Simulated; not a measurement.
TlF₃, one structure, two calculations

Cell: a COD entry whose atoms were relaxed with PBE, the cell held.

Space group Pnma (No. 62); a = 5.8250, b = 7.0240, c = 4.8510 Å.

```csv
site,Wyckoff,site symmetry,x,y,z
Tl,4c,.m.,0.3719,0.2500,0.0372
F5,4c,.m.,0.5277,0.2500,0.6224
F9,8d,1,0.1673,0.0660,0.3430
```

One atom of each set is listed.

First run. Method: Kohn–Sham DFT, PBE, plane waves and PAW, scalar-relativistic, 420 eV cutoff, Γ-centred 4×3×4 k-points, Fermi–Dirac smearing 0.02 eV.

```csv
site,V_zz (10²¹ V/m²),η
Tl,-14.17,0.08
F5,14.42,0.62
F9,-11.57,0.11
```

Second run. The same atoms and settings, except that the functional is r2SCAN and the cutoff is 500 eV.

(1) What does the second run give?

Results:

(1) 

| site | V_zz | η | change of V_zz |
| --- | --- | --- | --- |
| Tl | -13.98 | 0.09 | +0.19 |
| F5 | 13.98 | 0.63 | -0.44 |
| F9 | -11.13 | 0.11 | +0.44 |

The largest change of V_zz is on F9, from -11.57 to -11.13. In per cent, |V_zz| changes by -1 on Tl, -4 to -3 on F (all sites that start above 0.5).

Spin–orbit coupling is left out, which by the program's warning shifts gradients at and beside heavy atoms such as Tl by some per cent, and by up to a factor of two.
For the first run: At this cell the PBE pressure is 7 GPa, so with PBE the cell would grow if it were relaxed.

Run times: of two timed runs behind this (inputs of 16 atoms), the shorter needed 23 s of wall time and the longer 32 s, on one thread of AMD EPYC 9R45 (Zen 5). Launch command: `dft run input.yaml --threads 1 --pin off --max-ram 2560MiB --backend cpu --events-out ev --progress --plain --runs-dir out`. The hosts were shared, so the times are rough. The program was a development build.
